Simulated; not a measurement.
AlGaN2 (P-4m2), symmetry broken, then relaxed

Method: DFT LDA, scalar-relativistic, plane waves, PAW. The runs took a 420 eV cutoff, a Γ-centred 8×8×6 mesh and Gaussian smearing (0.05 eV). No spin polarisation. Energies are free energies at this smearing, counted from the undisturbed cell; pressure is positive in compression.

Zero of the scan (relaxed at this level; it needn't be the usual structure):

```yaml
crystal:
  lattice:
    - [3.11529, 0.00000, 0.00000]
    - [0.00000, 3.11529, 0.00000]
    - [0.00000, 0.00000, 4.38433]
  atoms:
    - { symbol: Al, position: [0.50000, 0.50000, 0.50000] }
    - { symbol: Ga, position: [0.00000, 0.00000, 0.00000] }
    - { symbol: N, position: [0.50000, 0.00000, 0.74005] }
    - { symbol: N, position: [0.00000, 0.50000, 0.25995] }
```

The atoms are displaced (Å, in the unstrained cell):

```tsv
atom	ux	uy	uz
Al1	-0.098	-0.089	0.052
Ga2	0.215	0.027	-0.119
N3	-0.140	0.146	0.063
N4	0.022	-0.085	0.004
```

The atoms are then relaxed in that fixed cell.

Q: Does the relaxation return to the undisturbed structure?

A: Yes (up to a choice of domain or origin): same space group and volume, and an energy 0.0 meV/atom from it. The disturbance itself cost 646.8 meV/atom. The final space group reads P-4m2 (tolerance 0.05 Å) and the volume changes by 0.00 %.

Final structure:

```
CELL_PARAMETERS angstrom
3.11529 0.00000 0.00000
0.00000 3.11529 0.00000
0.00000 0.00000 4.38433
ATOMIC_POSITIONS crystal
Al 0.50000 0.50000 0.50000
Ga 0.00000 0.00000 0.00000
N 0.50000 0.00000 0.74005
N 0.00000 0.50000 0.25995
```

The relaxation, step by step (energy from the first step):

```tsv
step	ΔE (meV/atom)	largest force component (eV/Å)	pressure (GPa)
1	0.0	10.651	n/a
2	-398.1	5.346	n/a
3	-646.7	0.106	n/a
4	-646.6	0.124	n/a
5	-646.7	0.106	n/a
6	-646.7	0.122	n/a
7	-646.8	0.010	n/a
8	-646.8	0.000	n/a
```

Wall time of the runs with 4 atoms in the input, where recorded: LDA single point (2 runs), 2.1 to 6.2 s each; LDA relaxation, 45 s. They ran on one thread of virtual AMD Turin (Zen 5). Launch command: `dft run input.yaml --threads 1 --pin off --max-ram 2560MiB --backend cpu --events-out ev --progress --plain --runs-dir out`. The times give a sense of scale, and aren't a controlled comparison. The hosts were shared, and the program was a development build.
